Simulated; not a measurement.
TiPbO₃ (distorted cell), a check of forces and pressure against finite differences

Program: an electronic-structure code through its Python package.

The cells in order, each with its output:

In [1]:
```python
import dft as az
import numpy as np
```

In [2]:
```python
XC = "PBEsol"
OCCUPATIONS = "fermi_dirac"
SIGMA = 0.05
ECUT = 540
KGRID = (4, 4, 4)
SCF_TOL = 1e-09
```

In [3]:
```python
VECTORS = np.array([
    [4.11098, -0.04751, -0.03089],
    [-0.04751, 3.89497, 0.0471],
    [-0.03089, 0.0471, 4.00138],
])
SITES = [
    ("Ti", (0.47852, 0.49411, 0.49433)),
    ("Pb", (0.99931, 0.98737, 0.01076)),
    ("O", (0.9844, 0.50549, 0.49586)),
    ("O", (0.4815, 0.01655, 0.50969)),
    ("O", (0.52165, 0.51116, 0.01392)),
]
```

In [4]:
```python
def crystal_on(cell):
    crystal = az.Crystal(lattice=az.Lattice.of(cell))
    for symbol, position in SITES:
        crystal = crystal.atom(symbol, position)
    return crystal
```

In [5]:
```python
def solve(crystal):
    return (
        crystal.calculation()
        .functional(XC)
        .occupations(OCCUPATIONS, width=SIGMA)
        .basis(ECUT, xc_grid=2)
        .kpoints(*KGRID)
        .scf(tolerance=SCF_TOL)
        .forces()
        .stress()
        .run(threads=1)
    ).report
```

In [6]:
```python
centre = solve(crystal_on(VECTORS))
start = crystal_on(VECTORS)
# move one atom both ways along a Cartesian axis
print(f"force on atom 2 along y: analytic {centre['forces_ev_ang'][2][1]:.4f} eV/A")
for h in (0.005, 0.02):
    shift = np.eye(3)[1] * h @ np.linalg.inv(VECTORS)
    plus, minus = (solve(start.move(2, to=np.array(SITES[2][1]) + sign * shift))["lagrangian_ev"] for sign in (1, -1))
    print(f"  step {h} A: numerical {-(plus - minus) / (2 * h):.4f} eV/A")
# P = -dF/dV; the difference feels the change of the plane-wave count with the cell
volume = abs(np.linalg.det(VECTORS))
larger, smaller = (solve(crystal_on(VECTORS * (1 + sign * 0.005) ** (1 / 3)))["lagrangian_ev"] for sign in (1, -1))
numerical = -(larger - smaller) / (0.01 * volume) * 160.21766
print(f"pressure: analytic {np.trace(centre['stress_gpa']) / 3:.3f}, numerical {numerical:.3f} GPa")
```
```text
DeckWarning: output.stress: scf.convergence.dr2_threshold = 1e-9 eV is looser than the 5e-10 eV advised for a printed stress (1e-10 eV for each atom of the cell: 5). What an SCF threshold leaves in a stress goes as its square root, and in the free energy as the threshold itself, and one threshold admits the most on a [...]
force on atom 2 along y: analytic 0.2546 eV/A
  step 0.005 A: numerical 0.2545 eV/A
  step 0.02 A: numerical 0.2543 eV/A
pressure: analytic -8.636, numerical -8.631 GPa
```

What to keep in mind:
- The run is spin-unpolarised.
- Of the deposited cell: it was measured well above room temperature.
- Pressure is positive in compression.
- Spin-orbit coupling, which matters for elements this heavy, is left out.
- The cell is a database structure, distorted on purpose.
- Warnings are shown shortened and without file and line.
- The central difference errs as the square of the step, so the shorter step is the fairer test; what remains comes from the finite grid and the SCF threshold.
- Finished in 50 s on 1 thread of Intel(R) Xeon(R) Processor @ 2.30GHz, on a shared host, peak memory 0.56 GiB.
